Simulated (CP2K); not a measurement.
# CoPtO2 (R-3m) in CP2K: notebook

Aim: see how the results for CoPtO2 move with the level of theory and the settings. Levels: PBEsol, LDA. Tasks: band structure.

Everything below comes from runs of CP2K 2026.2. Logs are shortened: lines on timing, memory, paths and dates and some standing lists are left out, and cuts for length are marked.

## (1) The crystal as given

Symmetry: R-3m, No. 166, trigonal system. The conventional cell has a = 2.825 Å, b = 2.825 Å, c = 17.818 Å, α = 90.00°, β = 90.00°, γ = 120.00°. Pt (site symmetry -3m) is surrounded by 2 O at 2.00 Å. Co (site symmetry -3m) has 6 O at 1.90 Å as nearest neighbours. Around O (site symmetry 3m) lie 3 Co at 1.90 Å and 1 Pt at 2.00 Å.

The cell is a database's computed one.

## (2) Band structure, PBEsol, collinear spin, ferromagnetic start

Contents of copto2_bands.inp:

```
&GLOBAL
  PROJECT copto2_bands
  RUN_TYPE ENERGY_FORCE
  PRINT_LEVEL LOW
&END GLOBAL
&FORCE_EVAL
  METHOD QS
  STRESS_TENSOR ANALYTICAL
  &DFT
    BASIS_SET_FILE_NAME BASIS_MOLOPT_UCL
    BASIS_SET_FILE_NAME BASIS_MOLOPT_UZH
    POTENTIAL_FILE_NAME GTH_POTENTIALS
    UKS T
    MULTIPLICITY 4
    &MGRID
      CUTOFF 850
      REL_CUTOFF 60
      NGRIDS 5
    &END MGRID
    &QS
      METHOD GPW
      EPS_DEFAULT 1.0E-10
    &END QS
    &KPOINTS
      SCHEME MONKHORST-PACK 11 11 11
      GAMMA_CENTERED T
      SYMMETRY T
      SYMMETRY_BACKEND SPGLIB
    &END KPOINTS
    &SCF
      SCF_GUESS ATOMIC
      EPS_SCF 1.0E-6
      MAX_SCF 150
      ADDED_MOS 20 23
      CHOLESKY OFF
      EPS_EIGVAL 1.0E-7
      &DIAGONALIZATION ON
        ALGORITHM STANDARD
      &END DIAGONALIZATION
      &MIXING ON
        METHOD PULAY_MIXING
        ALPHA 0.4
        BETA 1.5
        NBUFFER 6
      &END MIXING
      &SMEAR ON
        METHOD FERMI_DIRAC
        ELECTRONIC_TEMPERATURE [K] 1160.452
      &END SMEAR
    &END SCF
    &XC
      &XC_FUNCTIONAL
        &PBE
          PARAMETRIZATION PBESOL
        &END PBE
      &END XC_FUNCTIONAL
    &END XC
    &PRINT
      &KPOINTS ON
      &END KPOINTS
      &MULLIKEN ON
      &END MULLIKEN
      &MO ON
        ENERGIES T
        OCCUPATION_NUMBERS T
        &EACH
          QS_SCF 0
        &END EACH
        ADD_LAST NUMERIC
      &END MO
      &LOWDIN ON
      &END LOWDIN
      &HIRSHFELD ON
        SHAPE_FUNCTION DENSITY
      &END HIRSHFELD
      &BAND_STRUCTURE
        FILE_NAME bands.bs
        ADDED_MOS 4
        &KPOINT_SET
          UNITS B_VECTOR
          NPOINTS 6
          SPECIAL_POINT GAMMA 0.00000000 0.00000000 0.00000000
          SPECIAL_POINT L 0.50000000 0.00000000 0.00000000
          SPECIAL_POINT B1 0.50000000 0.17923100 -0.17923100
        &END KPOINT_SET
        &KPOINT_SET
          UNITS B_VECTOR
          NPOINTS 6
          SPECIAL_POINT B 0.82076900 0.50000000 0.17923100
          SPECIAL_POINT Z 0.50000000 0.50000000 0.50000000
          SPECIAL_POINT GAMMA 0.00000000 0.00000000 0.00000000
          SPECIAL_POINT X 0.33961550 0.00000000 -0.33961550
        &END KPOINT_SET
        &KPOINT_SET
          UNITS B_VECTOR
          NPOINTS 6
          SPECIAL_POINT Q 0.66038450 0.33961550 0.00000000
          SPECIAL_POINT F 0.50000000 0.50000000 0.00000000
          SPECIAL_POINT P1 0.66038450 0.66038450 0.17923100
          SPECIAL_POINT Z 0.50000000 0.50000000 0.50000000
        &END KPOINT_SET
        &KPOINT_SET
          UNITS B_VECTOR
          NPOINTS 6
          SPECIAL_POINT L 0.50000000 0.00000000 0.00000000
          SPECIAL_POINT P 0.82076900 0.33961550 0.33961550
        &END KPOINT_SET
      &END BAND_STRUCTURE
    &END PRINT
  &END DFT
  &SUBSYS
    &CELL
      ABC 6.1591951383 6.1591951383 6.1591951383
      ALPHA_BETA_GAMMA 26.5110858092 26.5110858088 26.5110858095
      PERIODIC XYZ
    &END CELL
    &COORD
      Pt  0.0000000000 0.0000000000 0.0000000000
      Co  8.5911410990 2.0238224254 1.2116968030
      O   1.9286085985 0.4543239701 0.2720114646
      O   15.2536735994 3.5933208806 2.1513821414
    &END COORD
    &KIND Pt
      BASIS_SET TZVP-MOLOPT-SR-GTH-q18
      POTENTIAL GTH-PBE-q18
    &END KIND
    &KIND Co
      BASIS_SET TZVP-MOLOPT-PBE-GTH-q17
      POTENTIAL GTH-PBE-q17
      POTENTIAL_FILE_NAME POTENTIAL_UZH
      MAGNETIZATION 2.0
    &END KIND
    &KIND O
      BASIS_SET TZVP-MOLOPT-PBE-GTH-q6
      POTENTIAL GTH-PBE-q6
      POTENTIAL_FILE_NAME POTENTIAL_UZH
    &END KIND
    &PRINT
      &ATOMIC_COORDINATES ON
      &END ATOMIC_COORDINATES
      &CELL ON
      &END CELL
      &SYMMETRY ON
      &END SYMMETRY
    &END PRINT
  &END SUBSYS
  &PRINT
    &FORCES ON
    &END FORCES
    &STRESS_TENSOR ON
    &END STRESS_TENSOR
  &END PRINT
&END FORCE_EVAL
```

Potentials or basis: GTH_POTENTIALS Pt GTH-PBE-q18; POTENTIAL_UZH Co GTH-PBE-q17, O GTH-PBE-q6; TZVP-MOLOPT-SR-GTH, TZVP-MOLOPT-PBE-GTH basis.

Launch:

```sh
$ OMP_NUM_THREADS=1 mpirun -n 3 cp2k.psmp -i copto2_bands.inp -o copto2_bands.out
```

copto2_bands.out:

```text

 CP2K| version string:                                       CP2K version 2026.2
 CP2K| Input file name                                          copto2_bands.inp

 GLOBAL| Force Environment number                                              1
 GLOBAL| Basis set file name                                    BASIS_MOLOPT_UCL
 GLOBAL| Potential file name                                      GTH_POTENTIALS
 GLOBAL| MM Potential file name                                     MM_POTENTIAL
 GLOBAL| Coordinate file name                                      __STD_INPUT__
 GLOBAL| Method name                                                        CP2K
 GLOBAL| Project name                                               copto2_bands
 GLOBAL| Run type                                                   ENERGY_FORCE
 GLOBAL| FFT library                                                       FFTW3
 GLOBAL| Diagonalization library                                       ScaLAPACK
 GLOBAL| Cholesky decomposition library                                ScaLAPACK
 GLOBAL| DGEMM library                                                      BLAS
 GLOBAL| Direct generalized diagonalization requested                          F
 GLOBAL| Matrix multiplication library                                 ScaLAPACK
 GLOBAL| Global print level                                                  LOW
 GLOBAL| Total number of message passing processes                             3
 GLOBAL| Number of threads for this process                                    1
 GLOBAL| CPU model name                                                  UNKNOWN

 CELL| Volume [angstrom^3]:                                            41.036264
 CELL| Vector a [angstrom]:       6.159     0.000     0.000   |a| =     6.159195
 CELL| Vector b [angstrom]:       5.512     2.749     0.000   |b| =     6.159195
 CELL| Vector c [angstrom]:       5.512     1.298     2.423   |c| =     6.159195
 CELL| Angle (b,c), alpha [degree]:                                    26.511086
 CELL| Angle (a,c), beta  [degree]:                                    26.511086
 CELL| Angle (a,b), gamma [degree]:                                    26.511086
 CELL| Numerically orthorhombic:                                              NO
 CELL| Periodicity                                                           XYZ

 CELL_REF| Volume [angstrom^3]:                                        41.036264
 CELL_REF| Vector a [angstrom     6.159     0.000     0.000   |a| =     6.159195
 CELL_REF| Vector b [angstrom     5.512     2.749     0.000   |b| =     6.159195
 CELL_REF| Vector c [angstrom     5.512     1.298     2.423   |c| =     6.159195
 CELL_REF| Angle (b,c), alpha [degree]:                                26.511086
 CELL_REF| Angle (a,c), beta  [degree]:                                26.511086
 CELL_REF| Angle (a,b), gamma [degree]:                                26.511086
 CELL_REF| Numerically orthorhombic:                                          NO
 CELL_REF| Periodicity                                                       XYZ

 GENERATE|  Preliminary Number of Bonds generated:                             0
 GENERATE|  Achieved consistency in connectivity generation.

 *******************************************************************************
 *******************************************************************************
 **            Copyright (C) by CP2K developers group (2000-2026)             **
 *******************************************************************************

 TOTAL NUMBERS AND MAXIMUM NUMBERS

  Total number of            - Atomic kinds:                                   3
                             - Atoms:                                          4
                             - Shell sets:                                     4
                             - Shells:                                        36
                             - Primitive Cartesian functions:                 22
                             - Cartesian basis functions:                    118
                             - Spherical basis functions:                    104

  Maximum angular momentum of- Orbital basis functions:                        3
                             - Local part of the GTH pseudopotential:          2
                             - Non-local part of the GTH pseudopotential:      5

 MODULE QUICKSTEP: ATOMIC COORDINATES IN ANGSTROM

   Atom Kind Element         X             Y             Z       Z(eff)     Mass
[... 193 lines left out ...]

  Overlap energy of the core charge distribution:               0.00000000064604
  Self energy of the core charge distribution:               -496.21497793930956
  Core Hamiltonian energy:                                    128.77110487490805
  Hartree energy:                                             103.53622589821572
  Exchange-correlation energy:                                -33.31022669478722
  Electronic entropic energy:                                  -0.00080644602009
  Fermi energy:                                                 0.44375411831869

  Total energy:                                              -297.21868030603542
  Total energy (extrapolated to T->0):                       -297.21827708302538

 MO| ALPHA EIGENVALUES AND OCCUPATION NUMBERS FOR K POINT 1
 MO|
 MO|  Index      Eigenvalue [a.u.]        Eigenvalue [eV]             Occupation
 MO|      1              -3.169578             -86.248601               1.000000
 MO|      2              -3.066085             -83.432414               1.000000
 MO|      3              -1.718754             -46.769674               1.000000
 MO|      4              -1.718754             -46.769674               1.000000
 MO|      5              -1.717882             -46.745949               1.000000
 MO|      6              -1.528053             -41.580435               1.000000
[... 700 lines left out ...]
 MO|     44               1.644192              44.740748               0.000000
 MO|     45               1.673966              45.550937               0.000000
 MO| Sum:                                                              22.772161
 MO| E(Fermi):            0.443754 a.u.         12.075164 eV

 [... the levels of further k-points ...]

  Integrated spin density:                                          0.0000000329
  Integrated absolute spin density:                                 0.0000054348

 !-----------------------------------------------------------------------------!
                     Mulliken Population Analysis

 #  Atom  Element  Kind  Atomic population (alpha,beta) Net charge  Spin moment
       1     Pt       1         8.850992     8.850992     0.298017    -0.000000
       2     Co       2         8.239789     8.239789     0.520422     0.000000
       3     O        3         3.204610     3.204610    -0.409220    -0.000001
       4     O        3         3.204610     3.204609    -0.409219     0.000001
 # Total charge and spin       23.500000    23.500000     0.000000     0.000000

 !-----------------------------------------------------------------------------!

 !-----------------------------------------------------------------------------!
                           Hirshfeld Charges

  #Atom  Element  Kind  Ref Charge     Population       Spin moment  Net charge
      1       Pt     1      18.000    8.912   8.912            0.000      0.177
      2       Co     2      17.000    8.438   8.438            0.000      0.124
      3       O      3       6.000    3.075   3.075           -0.000     -0.150
      4       O      3       6.000    3.075   3.075            0.000     -0.150

  Total Charge                                                            0.000
 !-----------------------------------------------------------------------------!

 LOWDIN POPULATION ANALYSIS

 #  Atom  Element  Kind  Atomic population (alpha,beta) Net charge  Spin moment
       1     Pt       1         9.119849     9.119849    -0.239698     0.000000
       2     Co       2         9.283431     9.283431    -1.566862     0.000000
       3     O        3         2.548360     2.548360     0.903280    -0.000000
       4     O        3         2.548360     2.548360     0.903281     0.000000
 # Total charge and spin       23.500000    23.500000     0.000000     0.000000

 KPOINTS| Band Structure Calculation
 KPOINTS| Number of k-point sets                                               4
 KPOINTS| Number of added MOs/bands                                            4
 KPOINTS| Number of k-points in set    1                                      13
 KPOINTS| In units of b-vector [2pi/Bohr]
 KPOINTS| Special point     1       GAMMA     0.000000     0.000000     0.000000
 KPOINTS| Special point     2           L     0.500000     0.000000     0.000000
 KPOINTS| Special point     3          B1     0.500000     0.179231    -0.179231
 KPOINTS| Number of k-points in set    2                                      19
 KPOINTS| In units of b-vector [2pi/Bohr]
 KPOINTS| Special point     1           B     0.820769     0.500000     0.179231
 KPOINTS| Special point     2           Z     0.500000     0.500000     0.500000
 KPOINTS| Special point     3       GAMMA     0.000000     0.000000     0.000000
 KPOINTS| Special point     4           X     0.339616     0.000000    -0.339616
 KPOINTS| Number of k-points in set    3                                      19
 KPOINTS| In units of b-vector [2pi/Bohr]
 KPOINTS| Special point     1           Q     0.660385     0.339616     0.000000
 KPOINTS| Special point     2           F     0.500000     0.500000     0.000000
 KPOINTS| Special point     3          P1     0.660385     0.660385     0.179231
 KPOINTS| Special point     4           Z     0.500000     0.500000     0.500000
 KPOINTS| Number of k-points in set    4                                       7
 KPOINTS| In units of b-vector [2pi/Bohr]
 KPOINTS| Special point     1           L     0.500000     0.000000     0.000000
 KPOINTS| Special point     2           P     0.820769     0.339616     0.339616

 ENERGY| Total FORCE_EVAL ( QS ) energy [hartree]           -297.218669670203838

 FORCES| Atomic forces [hartree/bohr]
 FORCES|   Atom     x               y               z               |f|
 FORCES|      1 -1.58242105E-08 -3.91247011E-09 -2.57658232E-09   1.65030857E-08
 FORCES|      2  4.30712615E-08  1.01057236E-08  6.24925635E-09   4.46801122E-08
 FORCES|      3  4.87057235E-04  1.14714572E-04  6.87192005E-05   5.05080698E-04
 FORCES|      4 -4.87084427E-04 -1.14720767E-04 -6.87228596E-05   5.05108825E-04
 FORCES| Sum     5.52136453E-11 -2.04760907E-12  1.36029274E-11
 FORCES| Total atomic force                                       5.69014847E-11

 STRESS| Analytical stress tensor [bar]
 STRESS|                        x                   y                   z
 STRESS|      x       -2.15998469419E+04   1.59200940457E+03   9.52565262198E+02
 STRESS|      y        1.59200940457E+03  -2.79805822303E+04   2.24688780728E+02
 STRESS|      z        9.52565262198E+02   2.24688780728E+02  -2.82213813903E+04
 STRESS| 1/3 Trace                                            -2.59339368542E+04
 STRESS| Determinant                                          -1.69576459784E+13

 STRESS| Eigenvectors and eigenvalues of the analytical stress tensor [bar]
 STRESS|                        1                   2                   3
 STRESS| Eigenvalues  -2.83559321510E+04  -2.83555087154E+04  -2.10903696961E+04
 STRESS|      x          -0.077690514947     -0.253160269599      0.964299777965
 STRESS|      y           0.733633226817      0.640425391903      0.227239094163
 STRESS|      z          -0.675089973557      0.725096679969      0.135971807005
```

It took 19 min on 3 MPI ranks of Arm Neoverse V1, shared host.

What came out:

```yaml
Free_energy: -8087.7313 eV
Pressure: -2.6 GPa
Largest_force: 0.026 eV/Å
Net_moment: 0.00 μB per cell
Absolute_moment: 0.00 μB per cell
Mulliken_charges: Pt +0.30; Co +0.52; O -0.41 e
Hirshfeld_charges: Pt +0.18; Co +0.12; O -0.15 e
```

Forces on the atoms (eV/Å):
```
Pt   0.000  0.000  0.000
Co   0.000  0.000  0.000
O    0.025  0.006  0.004
O   -0.025 -0.006 -0.004
```

Stress tensor (GPa, compression positive):
```
-2.16  0.16  0.10
 0.16 -2.80  0.02
 0.10  0.02 -2.82
```

Caveat: the starting moments collapsed, and a magnetic state may lie lower; Mulliken charges move with the basis; the potentials were made for another functional, which shifts forces and pressure; the basis of atomic orbitals isn't converged, which shifts pressures, moduli and gaps. Spin-orbit coupling is left out, which matters for the levels of Pt.

## (3) Band structure, LDA, collinear spin, ferromagnetic start

Edit copto2_bands.inp of step 2 so:

```diff
@@ -17,3 +17,3 @@
       REL_CUTOFF 60
-      NGRIDS 5
+      NGRIDS 4
     &END MGRID
@@ -52,5 +52,6 @@
       &XC_FUNCTIONAL
-        &PBE
-          PARAMETRIZATION PBESOL
-        &END PBE
+        &LDA_X
+        &END LDA_X
+        &LDA_C_PW
+        &END LDA_C_PW
       &END XC_FUNCTIONAL
@@ -80,3 +81,3 @@
           UNITS B_VECTOR
-          NPOINTS 6
+          NPOINTS 8
           SPECIAL_POINT GAMMA 0.00000000 0.00000000 0.00000000
@@ -87,3 +88,3 @@
           UNITS B_VECTOR
-          NPOINTS 6
+          NPOINTS 8
           SPECIAL_POINT B 0.82076900 0.50000000 0.17923100
@@ -95,3 +96,3 @@
           UNITS B_VECTOR
-          NPOINTS 6
+          NPOINTS 8
           SPECIAL_POINT Q 0.66038450 0.33961550 0.00000000
@@ -103,3 +104,3 @@
           UNITS B_VECTOR
-          NPOINTS 6
+          NPOINTS 8
           SPECIAL_POINT L 0.50000000 0.00000000 0.00000000
@@ -112,4 +113,5 @@
     &CELL
-      ABC 6.1591951383 6.1591951383 6.1591951383
-      ALPHA_BETA_GAMMA 26.5110858092 26.5110858088 26.5110858095
+      A 6.1591951383 0.0000000000 0.0000000000
+      B 5.5115435298 2.7492858475 0.0000000000
+      C 5.5115435298 1.2983590032 2.4233936060
       PERIODIC XYZ
@@ -117,6 +119,7 @@
     &COORD
+      SCALED
       Pt  0.0000000000 0.0000000000 0.0000000000
-      Co  8.5911410990 2.0238224254 1.2116968030
-      O   1.9286085985 0.4543239701 0.2720114646
-      O   15.2536735994 3.5933208806 2.1513821414
+      Co  0.5000000000 0.5000000000 0.5000000000
+      O   0.1122440300 0.1122440300 0.1122440300
+      O   0.8877559700 0.8877559700 0.8877559700
     &END COORD
@@ -124,3 +127,3 @@
       BASIS_SET TZVP-MOLOPT-SR-GTH-q18
-      POTENTIAL GTH-PBE-q18
+      POTENTIAL GTH-PADE-q18
     &END KIND
@@ -128,4 +131,3 @@
       BASIS_SET TZVP-MOLOPT-PBE-GTH-q17
-      POTENTIAL GTH-PBE-q17
-      POTENTIAL_FILE_NAME POTENTIAL_UZH
+      POTENTIAL GTH-PADE-q17
       MAGNETIZATION 2.0
@@ -134,4 +136,3 @@
       BASIS_SET TZVP-MOLOPT-PBE-GTH-q6
-      POTENTIAL GTH-PBE-q6
-      POTENTIAL_FILE_NAME POTENTIAL_UZH
+      POTENTIAL GTH-PADE-q6
     &END KIND
@@ -142,4 +143,2 @@
       &END CELL
-      &SYMMETRY ON
-      &END SYMMETRY
     &END PRINT
```

Potentials or basis: GTH_POTENTIALS Pt GTH-PADE-q18, Co GTH-PADE-q17, O GTH-PADE-q6; TZVP-MOLOPT-SR-GTH, TZVP-MOLOPT-PBE-GTH basis.

Launch:

```sh
$ OMP_NUM_THREADS=1 mpirun -n 3 cp2k.psmp -i copto2_bands.inp -o copto2_bands.out
```

Wall time 9.5 min (3 MPI ranks of Arm Neoverse V1, shared host).

Results (log left out):

```
Free energy       : -8116.6003 eV
Pressure          : -20.4 GPa
Largest force     : 0.635 eV/Å
Net moment        : 0.00 μB per cell
Absolute moment   : 0.00 μB per cell
Mulliken charges  : Pt +0.61; Co +0.36; O -0.48 e
Hirshfeld charges : Pt +0.18; Co +0.11; O -0.14 e
```

Forces in eV/Å, atoms in the order of the input:
```
Pt   0.000  0.000  0.000
Co   0.000  0.000  0.000
O   -0.613 -0.144 -0.086
O    0.613  0.144  0.086
```

Stress tensor (GPa, compression positive):
```
-28.96  -3.15  -1.89
 -3.15 -16.34  -0.44
 -1.89  -0.44 -15.86
```

Caveat: the starting moments collapsed, and a magnetic state may lie lower; Mulliken charges move with the basis; the basis of atomic orbitals isn't converged, which shifts pressures, moduli and gaps.
